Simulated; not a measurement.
Here is a calculation.

Contents of input.yaml:

```yaml
crystal:
  lattice:
    - [3.3851959966, 0.0, 0.0]
    - [-1.6925979983, 2.9316657298, 0.0]
    - [0.0, 0.0, 3.42923596]
  atoms:
    - { symbol: Hf, position: [0.0, 0.0, 0.0] }
    - { symbol: S, position: [0.6666666667, 0.3333333333, 0.5] }
kpoints:
  mp_grid: { grid: [9, 9, 8] }
  band_path:
    path:
      - [0.0, 0.0, 0.0]
      - [0.5, 0.0, 0.0]
      - [0.3333333333, 0.3333333333, 0.0]
      - [0.0, 0.0, 0.0]
      - [0.0, 0.0, 0.5]
      - [0.5, 0.0, 0.5]
      - [0.3333333333, 0.3333333333, 0.5]
      - [0.0, 0.0, 0.5]
    npoints: 8
scf:
  occupations: { method: fermi_dirac, width: 0.05 }
hamiltonian:
  xc: pbe
  pseudopotentials: { kind: all_electron, lapw: { basis_error: 0.001 } }
output:
  forces: true
  stress: true
  eigenvalues: true
```

Potentials or basis: all-electron LAPW, scalar-relativistic.

Run with:

```bash
$ dft run input.yaml --threads 1 --pin off --max-ram 3072MiB --backend cpu --events-out ev --progress --plain --runs-dir out
```

**Question.** Estimate the pressure.

**Answer.** 2.3 GPa.

**Question.** Estimate the band gap along the path.

**Answer.** None (metal or under the smearing width).

Levels at the corners of the path, in eV from the Fermi level:
```tsv
point	band 22	band 23	band 24	band 25	band 26	band 27	band 28	band 29
Γ	-4.06	-4.06	-3.84	-3.14	1.55	2.55	2.55	2.93
M	-8.17	-5.09	-3.76	-2.57	1.50	3.44	3.54	4.17
K	-7.53	-6.15	-5.06	-0.01	0.51	1.33	1.66	6.54
Γ	-4.06	-4.06	-3.84	-3.14	1.55	2.55	2.55	2.93
A	-8.86	-3.60	-3.60	-0.03	-0.03	2.02	2.02	2.19
L	-6.94	-6.64	-5.21	-1.16	2.65	3.90	4.02	5.21
H	-7.31	-6.61	-5.16	-0.36	2.45	3.86	4.19	5.63
A	-8.86	-3.60	-3.60	-0.03	-0.03	2.02	2.02	2.19
```

Caveat: spin-orbit coupling is left out, which moves the levels of the heavy elements.

Time and hardware: the PBE band structure behind this (2 atoms in its input) took 45 s on one thread of Intel Xeon at 2.7 GHz, with a peak memory of 0.36 GiB. The host was shared with other jobs. The program was a development build.
